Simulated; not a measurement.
**SnPt: 15 steps of 2.0 fs from 300 K**

These are results of an electronic-structure code, DFT, r2SCAN, all-electron LAPW, scalar-relativistic, not measurements.

Command: `dft run input.yaml --threads 2 --pin off --max-ram 6144MiB --backend cpu --events-out ev --progress --plain --runs-dir out` The run took 7.2 min on 2 threads of Intel(R) Xeon(R) 6975P-C (Granite Rapids), on a shared host, peak memory 1.3 GiB.

```yaml
crystal:
  lattice:
    - [4.1014, 0.0, 0.0]
    - [-2.0507, 3.5519165911, 0.0]
    - [0.0, 0.0, 5.4405]
  atoms:
    - { symbol: Sn, position: [0.3333333333, 0.6666666667, 0.25] }
    - { symbol: Sn, position: [0.6666666667, 0.3333333333, 0.75] }
    - { symbol: Pt, position: [0.0, 0.0, 0.0] }
    - { symbol: Pt, position: [0.0, 0.0, 0.5] }
kpoints:
  mp_grid: { grid: [5, 5, 4] }
scf:
  occupations: { method: fermi_dirac, width: 0.08 }
hamiltonian:
  xc: r2scan
  pseudopotentials: { kind: all_electron, lapw: { basis_error: 0.001 } }
output:
  forces: true
  stress: true
md:
  timestep: 2.0
  n_steps: 15
  ensemble: nve
  temperature: 300
  initial_velocities: maxwell_boltzmann
  seed: 181177
```

No spin–orbit coupling, which matters for the heavy atoms here.

The geometry is COD entry 1537667, unchecked; take it as a test cell.

Each frame lists Cartesian positions (Å) and forces (eV/Å). Free energies count from the first step, -1338258.4141 eV.

Step 0 (t = 0.0 fs): E = 0.0 meV, T = 300 K, conserved energy 0.0 meV

```
Sn    0.0000    2.3679    1.3601     0.000   0.000   0.000
Sn    2.0507    1.1840    4.0804     0.000   0.000   0.000
Pt    0.0000    0.0000    0.0000     0.000   0.000   0.000
Pt    0.0000    0.0000    2.7203     0.000   0.000   0.000
```

Step 1 (t = 2.0 fs): E = +0.3 meV, T = 299 K, conserved energy 0.0 meV

```
Sn   -0.0016    2.3644    1.3593     0.012   0.040   0.007
Sn    2.0544    1.1841    4.0803    -0.039   0.003  -0.001
Pt   -0.0031    0.0025    0.0024     0.025  -0.029  -0.060
Pt    0.0018   -0.0004    2.7185     0.002  -0.014   0.054
```

Step 2 (t = 4.0 fs): E = +1.4 meV, T = 296 K, conserved energy 0.0 meV

```
Sn   -0.0031    2.3609    1.3585     0.024   0.080   0.014
Sn    2.0581    1.1843    4.0801    -0.078   0.007  -0.002
Pt   -0.0063    0.0050    0.0047     0.051  -0.059  -0.120
Pt    0.0037   -0.0009    2.7167     0.003  -0.029   0.107
```

Step 3 (t = 6.0 fs): E = +3.1 meV, T = 292 K, conserved energy 0.0 meV

```
Sn   -0.0047    2.3574    1.3577     0.036   0.121   0.022
Sn    2.0617    1.1845    4.0800    -0.116   0.011  -0.003
Pt   -0.0094    0.0074    0.0070     0.075  -0.089  -0.179
Pt    0.0055   -0.0013    2.7149     0.005  -0.043   0.160
```

Step 4 (t = 8.0 fs): E = +5.4 meV, T = 286 K, conserved energy 0.0 meV

```
Sn   -0.0062    2.3540    1.3569     0.048   0.163   0.029
Sn    2.0653    1.1847    4.0799    -0.154   0.015  -0.006
Pt   -0.0125    0.0099    0.0093     0.100  -0.121  -0.236
Pt    0.0074   -0.0018    2.7132     0.006  -0.057   0.213
```

Step 5 (t = 10.0 fs): E = +8.4 meV, T = 278 K, conserved energy 0.0 meV

```
Sn   -0.0077    2.3506    1.3561     0.060   0.205   0.037
Sn    2.0689    1.1848    4.0798    -0.192   0.020  -0.009
Pt   -0.0156    0.0123    0.0116     0.124  -0.153  -0.293
Pt    0.0092   -0.0022    2.7115     0.008  -0.071   0.264
```

Step 6 (t = 12.0 fs): E = +12.0 meV, T = 269 K, conserved energy 0.0 meV

```
Sn   -0.0092    2.3473    1.3553     0.071   0.246   0.045
Sn    2.0724    1.1850    4.0796    -0.228   0.024  -0.012
Pt   -0.0186    0.0147    0.0137     0.148  -0.186  -0.348
Pt    0.0111   -0.0027    2.7099     0.009  -0.085   0.314
```

Step 7 (t = 14.0 fs): E = +16.0 meV, T = 259 K, conserved energy 0.0 meV

```
Sn   -0.0107    2.3440    1.3546     0.082   0.288   0.054
Sn    2.0758    1.1852    4.0795    -0.264   0.029  -0.015
Pt   -0.0216    0.0170    0.0159     0.172  -0.219  -0.401
Pt    0.0129   -0.0032    2.7083     0.010  -0.098   0.363
```

Step 8 (t = 16.0 fs): E = +20.6 meV, T = 247 K, conserved energy 0.0 meV

```
Sn   -0.0122    2.3409    1.3538     0.093   0.329   0.062
Sn    2.0791    1.1854    4.0794    -0.299   0.034  -0.019
Pt   -0.0246    0.0193    0.0179     0.195  -0.252  -0.452
Pt    0.0148   -0.0037    2.7068     0.011  -0.111   0.410
```

Step 9 (t = 18.0 fs): E = +25.5 meV, T = 234 K, conserved energy 0.0 meV

```
Sn   -0.0136    2.3378    1.3531     0.104   0.369   0.070
Sn    2.0824    1.1856    4.0792    -0.332   0.039  -0.024
Pt   -0.0276    0.0216    0.0198     0.217  -0.285  -0.501
Pt    0.0166   -0.0043    2.7054     0.011  -0.123   0.454
```

Step 10 (t = 20.0 fs): E = +30.8 meV, T = 221 K, conserved energy 0.0 meV

```
Sn   -0.0150    2.3349    1.3524     0.114   0.409   0.079
Sn    2.0855    1.1859    4.0791    -0.365   0.044  -0.029
Pt   -0.0305    0.0238    0.0217     0.239  -0.318  -0.547
Pt    0.0185   -0.0048    2.7041     0.012  -0.134   0.497
```

Step 11 (t = 22.0 fs): E = +36.2 meV, T = 207 K, conserved energy 0.0 meV

```
Sn   -0.0163    2.3321    1.3517     0.124   0.447   0.087
Sn    2.0885    1.1861    4.0789    -0.396   0.048  -0.033
Pt   -0.0334    0.0259    0.0234     0.260  -0.350  -0.590
Pt    0.0203   -0.0054    2.7029     0.012  -0.145   0.536
```

Step 12 (t = 24.0 fs): E = +41.9 meV, T = 192 K, conserved energy 0.0 meV

```
Sn   -0.0176    2.3295    1.3510     0.134   0.484   0.095
Sn    2.0914    1.1864    4.0787    -0.426   0.053  -0.038
Pt   -0.0362    0.0280    0.0250     0.281  -0.382  -0.630
Pt    0.0222   -0.0060    2.7017     0.011  -0.154   0.573
```

Step 13 (t = 26.0 fs): E = +47.6 meV, T = 177 K, conserved energy 0.0 meV

```
Sn   -0.0189    2.3270    1.3504     0.143   0.518   0.103
Sn    2.0941    1.1866    4.0785    -0.454   0.057  -0.043
Pt   -0.0390    0.0300    0.0265     0.301  -0.413  -0.666
Pt    0.0240   -0.0067    2.7007     0.010  -0.162   0.606
```

Step 14 (t = 28.0 fs): E = +53.3 meV, T = 163 K, conserved energy +0.1 meV

```
Sn   -0.0201    2.3246    1.3498     0.152   0.551   0.111
Sn    2.0967    1.1869    4.0783    -0.481   0.061  -0.048
Pt   -0.0417    0.0319    0.0279     0.320  -0.443  -0.699
Pt    0.0259   -0.0074    2.6998     0.009  -0.169   0.636
```

Step 15 (t = 30.0 fs): E = +58.8 meV, T = 148 K, conserved energy +0.1 meV

```
Sn   -0.0213    2.3225    1.3493     0.161   0.582   0.119
Sn    2.0992    1.1872    4.0781    -0.506   0.064  -0.053
Pt   -0.0443    0.0338    0.0291     0.338  -0.471  -0.728
Pt    0.0278   -0.0081    2.6991     0.007  -0.175   0.663
```

Q: What is the mean temperature over the last 8 frames?

A: 199 K; so short a run of so small a cell isn't equilibrated.
